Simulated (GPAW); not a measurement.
Crystal: HfC.

```
CELL_PARAMETERS angstrom
3.34287 0.00000 0.00000
-1.67143 2.89501 0.00000
0.00000 0.00000 5.20271
ATOMIC_POSITIONS crystal
Hf 0.33333 0.66667 0.25000
Hf 0.66667 0.33333 0.75000
C 0.00000 0.00000 0.50000
C 0.00000 0.00000 0.00000
```

The cell comes from a database or a generator and needn't be the stable form of this composition.

| Quantity | Value |
| --- | --- |
| Program | GPAW 26.7.0 |
| Task | relaxation of cell and atoms |
| Functional | PBEsol |
| Potentials or basis | PAW data sets generated in the run's folder for this functional |
| Cutoff | 800 eV |
| Basis | pw |
| k mesh | 6 × 6 × 4 |
| Occupations | fermi-dirac, width 0.05 eV |
| Spin | no spin polarisation |

At the start: pressure -6.2 GPa; volume 12.59 Å³/atom.

How do energy, volume and symmetry change on relaxing?

Over 5 steps the energy falls by 8.6 meV/atom and the volume is 12.28 Å³/atom (-2.4 %); space group P6_3/mmc (No. 194, to 0.05 Å).

The path:
| step | energy change (eV) | largest force (eV/Å) | pressure (GPa) | volume (Å³) |
| --- | --- | --- | --- | --- |
| 1 | 0.0000 | 0.0000 | -6.24 | 50.35 |
| 2 | -0.0104 | 0.0000 | -5.03 | 50.09 |
| 3 | -0.0306 | 0.0000 | 0.66 | 48.94 |
| 4 | -0.0312 | 0.0001 | 0.51 | 48.97 |
| 5 | -0.0342 | 0.0003 | -0.20 | 49.12 |

Final structure:
```
Hf C
1.0
     3.29533    0.00000    0.00000
    -1.64767    2.85384    0.00000
     0.00000    0.00000    5.22296
Hf C
2 2
Direct
  0.33333 0.66667 0.25000
  0.66667 0.33333 0.75000
  0.00000 0.00000 0.50000
  0.00000 0.00000 0.00000
```

Caveat: the k mesh is coarse (spacing up to 0.36 Å⁻¹), so the values aren't converged; the real-space grid changes only in steps as the cell moves.

The PBEsol cell relaxation behind this (4 atoms in its input) took 3.1 min (wall time) on one thread of Arm Neoverse V1. The host was shared with other jobs.
